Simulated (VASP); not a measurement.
Crystal: NaBH4.

```
Na B H
1.0
     4.27632    0.00000    0.00000
     0.00000    4.27632    0.00000
     0.00000    0.00000    5.79883
Na B H
2 2 8
Cartesian
  2.1382 2.1382 2.8994
  0.0000 0.0000 0.0000
  2.1382 2.1382 0.0000
  0.0000 0.0000 2.8994
  4.2396 0.9973 2.1994
  0.0367 3.2790 2.1994
  0.9973 0.0367 3.5995
  2.1015 1.1409 0.7000
  1.1409 2.1749 5.0988
  3.2790 4.2396 3.5995
  3.1355 2.1015 5.0988
  2.1749 3.1355 0.7000
```

The cell comes from a database or a generator and needn't be the stable form of this composition.

Base run:

| Item | Value |
| --- | --- |
| Program | VASP 6.6.1 |
| Functional | PBE |
| Potentials or basis | VASP PAW PBE potentials, release 64 (Na_pv, B, H) |
| Cutoff | 520 eV |
| k mesh | 7 × 7 × 5 |
| Occupations | fermi-dirac, width 0.02 eV |
| Spin | no spin polarisation |

Its results: band gap on the k mesh 6.34 eV, indirect (least direct gap 6.39 eV); pressure 1.4 GPa; largest force 0.098 eV/Å.

Question: The run is repeated on the same cell with these changes: functional from PBE to r2SCAN; further incar settings from ALGO = Fast; EDIFF = 1e-08; NBANDS = 26 to ALGO = Normal; EDIFF = 1e-08; NBANDS = 26. What comes out?

Answer: Band gap on the k mesh 6.82 eV, indirect (least direct gap 6.87 eV); pressure 0.0 GPa; largest force 0.011 eV/Å.

Caveats: an odd mesh through Γ misses points on the zone boundary, where band edges often lie; the PAW data sets were made with another functional, which shifts forces and pressure a little (some runs).

Time and hardware: of two timed runs behind this (inputs of 12 atoms), the shorter needed 49 s of wall time and the longer 3.3 min, on one MPI rank of Intel Xeon 6975P-C (Granite Rapids). Launch command: `mpirun -np 1 vasp_std > vasp.out`. The hosts were shared, so the times are rough.
